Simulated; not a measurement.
A plane-wave DFT run (scalar-relativistic PAW potentials unless the input names others): input and command.

```yaml
crystal:
  lattice:
    - [4.2872027524, -0.0005181534, 8.7831e-06]
    - [2.1440388482, -3.719795277, -5.5035929022]
    - [2.1431413802, 3.7192602578, -5.5035815109]
  atoms:
    - { symbol: Sn, position: [0.1249107363, 0.5418661126, 0.2081414676] }
    - { symbol: Sn, position: [0.6250447941, 0.0418245594, 0.7081331439] }
    - { symbol: Sn, position: [0.8749825707, 0.4581809031, 0.7919088177] }
    - { symbol: Sn, position: [0.3750921569, 0.9581131175, 0.2917962693] }
    - { symbol: Au, position: [0.0001320354, 1.0000899294, -7.87698e-05] }
    - { symbol: Au, position: [0.5000508086, 0.5000278756, 0.4999764177] }
    - { symbol: Au, position: [0.2499472425, 0.7499716848, 0.7500335091] }
    - { symbol: Au, position: [0.7498396555, 0.2499258177, 0.2500891445] }
basis:
  ecutwfc: 420
kpoints:
  mp_grid: { grid: [8, 8, 8] }
hamiltonian:
  xc: lda
  hubbard: { sites: [{ species: Au, l: d, u_eff: 5.0 }], double_counting: fll }
scf:
  occupations: { method: gaussian, width: 0.15 }
  n_extra_bands: 8
output:
  forces: true
  eigenvalues: true
  stress: true
```

```bash
dft run input.yaml --threads 2 --pin off --max-ram 5120MiB --backend cpu --events-out ev --progress --plain --runs-dir out
```

Abridged log:
```
Sn: projections on atomic orbitals take those of the free atom [Kr] 4d10 5s2 5p2, of charge +0.00 (hamiltonian.pseudopotentials.projection_atoms); the dataset's partial waves leave at most 5.0e-6 of an orbital's norm unspanned inside its sphere
Au: projections on atomic orbitals take those of the free atom [Kr 4d10 4f14] 5s2 5p6 5d10 6s1, of charge +0.00 (hamiltonian.pseudopotentials.projection_atoms); the dataset's partial waves leave at most 9.9e-5 of an orbital's norm unspanned inside its sphere
scf.n_extra_bands = 8 over 66 filled bands (N_el = 132.0): the run solves 74 bands
Pseudopotentials: kind: paw
Pseudopotential: Sn, paw, valence charge 14, recommended cutoff 420 eV (normal)
Pseudopotential: Au, paw, valence charge 19, recommended cutoff 420 eV (normal)
Functional definition: SPW92
Crystal: 8 atoms, lattice volume = 175.525 Å³
Basis set: ecut = 420 eV, 3457 PW (Γ)
Bands: 74, of which v1, the nominal top of the filled ones, is band 66 counted from 1 (65 counted from 0)
Symmetry: 1 space group operations
Space group: P1 (ITA 1), of the structure as read, at distance tolerance 5.6e-5 Å
k-points: 260 of 512 (time reversal used)
Initial density: superposition of atomic densities (chi_scale 0.1, normalization cell, long waves of neutral atoms under a Hubbard term (reshape's long-wave potential 0.00 eV rms, cloud 2.75 Å wide))
Initial wavefunctions: pseudopotential atomic-orbital guess
Functional: x = slater, c = lda
SCF iter   1: F=—  HF=-74982.688582 eV  |F-HF|=—  |Δ(HF+E_count)|=         —  Δρ=9.45e-2  dr2=2.39e1  ethr=3.10e-3  ⟨swp⟩=5.6  Hψ=70393  notcnv=0
SCF iter   2: F=—  HF=-74977.233261 eV  |F-HF|=—  |Δ(HF+E_count)|=    5.46e0  Δρ=3.11e-2  dr2=2.90e0  ethr=3.10e-3  ⟨swp⟩=3.0  Hψ=44505  notcnv=0  defer=484
SCF iter   3: F=—  HF=-74976.429432 eV  |F-HF|=—  |Δ(HF+E_count)|=   8.04e-1  Δρ=1.04e-2  dr2=2.36e-1  ethr=2.20e-3  ⟨swp⟩=2.1  Hψ=30943  notcnv=0  defer=531
SCF iter   4: F=—  HF=-74976.371037 eV  |F-HF|=—  |Δ(HF+E_count)|=   5.84e-2  Δρ=2.13e-3  dr2=7.47e-3  ethr=1.79e-4  ⟨swp⟩=2.0  Hψ=36935  notcnv=0  defer=531
SCF iter   5: F=—  HF=-74976.368506 eV  |F-HF|=—  |Δ(HF+E_count)|=   2.53e-3  Δρ=5.32e-4  dr2=9.55e-4  ethr=5.66e-6  ⟨swp⟩=2.0  Hψ=30294  notcnv=0  defer=515
SCF iter   6: F=—  HF=-74976.368228 eV  |F-HF|=—  |Δ(HF+E_count)|=   2.78e-4  Δρ=1.53e-4  dr2=4.63e-5  ethr=7.24e-7  ⟨swp⟩=2.0  Hψ=31690  notcnv=0  defer=515
SCF iter   7: F=—  HF=-74976.368343 eV  |F-HF|=—  |Δ(HF+E_count)|=   1.14e-4  Δρ=3.88e-5  dr2=4.48e-6  ethr=3.50e-8  ⟨swp⟩=2.0  Hψ=31767  notcnv=0  defer=515
SCF iter   8: F=—  HF=-74976.368342 eV  |F-HF|=—  |Δ(HF+E_count)|=   4.59e-7  Δρ=1.42e-5  dr2=7.39e-7  ethr=3.39e-9  ⟨swp⟩=2.1  Hψ=26591  notcnv=0  defer=515
SCF iter   9: F=-74976.368342 eV  HF=-74976.368342 eV  |F-HF|=1.09e-9  |Δ(HF+E_count)|=   9.71e-8  Δρ=2.87e-6  dr2=2.13e-8  ethr=7.58e-11  ⟨swp⟩=10.8  Hψ=93434  notcnv=0
SCF 1 converged in 9 iterations: F = -74976.368342 eV  dr2 = 2.13e-8
SCF converged after 9 iterations
Free energy (F): -74976.368342 eV
Harris-Foulkes:  -74976.368342 eV  (|F-HF|=1.09e-9)
Internal energy: -74976.337126 eV  (E = F + TS)
E sigma→0 (E₀):  -74976.352734 eV
Entropy (-TS):   -0.031216 eV (-3.902 meV/atom)
Fermi energy:    14.403833 eV
--- Forces (eV/Å), atoms counted from 1 ---
  atom   1  Sn    -0.00055541    -0.00094866    -0.00009363
  atom   2  Sn    -0.00111368    -0.00177156    -0.00081465
  atom   3  Sn     0.00090342     0.00095809     0.00106178
  atom   4  Sn     0.00019931     0.00196118    -0.00107388
  atom   5  Au    -0.00089039     0.00081775     0.00054655
  atom   6  Au    -0.00092150     0.00109251    -0.00035094
  atom   7  Au     0.00081926    -0.00095178     0.00039224
  atom   8  Au     0.00155891    -0.00115763     0.00033246
--- Stress (GPa, compression-positive) ---
        2.172882       0.004653      -0.000125
        0.004653       2.201001      -0.000096
       -0.000125      -0.000096       2.062168
  P = ⅓ Tr σ = 2.1454 GPa (21.454 kbar)
Occupation matrices written to <dir>
```

Apart from outputs and the relaxation, which only the reference makes, the input differs from a reference run on usual settings in scf.n_extra_bands: not typed → 8; hamiltonian.hubbard: not typed → {"sites": [{"species": "Au", "l": "d", "u_eff": 5.0}], "double_counting": "fll"}. The reference, at the same geometry, ended its own course with pressure 0.02 GPa, largest force 0.005 eV/Å, no gap on the mesh. This run converged in 9 SCF iterations with an energy at zero smearing 404 meV/atom above the reference's (the Hamiltonian itself differs), pressure 2.15 GPa, largest force 0.002 eV/Å, no gap on the mesh.

Time: 69 s on 2 threads of AMD EPYC 9R45 96-Core Processor (Zen 5) (shared host), peak memory 3.6 GiB.